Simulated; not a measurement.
MnPt: clamped-ion strain scan

The calculation used DFT PBEsol, scalar-relativistic, plane waves, PAW. Settings: plane waves to 420 eV, k-mesh 20×20×18 (Γ-centred), Gaussian smearing 0.15 eV. Spin–orbit coupling is left out, which matters for the heavy elements here. Collinear spins, started from moments 4.1, 0.5 μB in atom order; the magnetic state may not be the lowest. Energies are free energies at this smearing, counted from the undisturbed cell; pressure is positive in compression.

Zero of the scan (relaxed at this level; with this scan's settings it stands at -0.2 GPa; it needn't be the usual structure):

```
CELL_PARAMETERS angstrom
2.87608 0.00000 0.00000
0.00000 2.87608 0.00000
0.00000 0.00000 3.48793
ATOMIC_POSITIONS crystal
Mn 0.00000 0.00000 0.00000
Pt 0.50000 0.50000 0.50000
```

The cell is strained by ε times the Voigt pattern (0, 0, 1, 0, 0, 0) (xx, yy, zz, yz, xz, xy; engineering shear) with fractional coordinates fixed. The cell is metallic on the mesh throughout.

| ε | ΔE (meV/atom) |
| --- | --- |
| -0.1000 | 131.6 |
| -0.0500 | 30.3 |
| 0.0000 | 0.0 |
| 0.0250 | 7.4 |
| 0.0750 | 58.1 |

(1) Predict the stress summed along the pattern (GPa, tension positive) at each point.

Results:

(1)
| ε | stress summed along the pattern (GPa, tension positive) |
| --- | --- |
| -0.1000 | -31.34 |
| -0.0500 | -14.14 |
| 0.0000 | 0.23 |
| 0.0250 | 6.21 |
| 0.0750 | 15.84 |

Cost: 5 runs of about 5.1 core-minutes in all, on Intel Xeon Platinum 8488C (Sapphire Rapids) (shared hosts).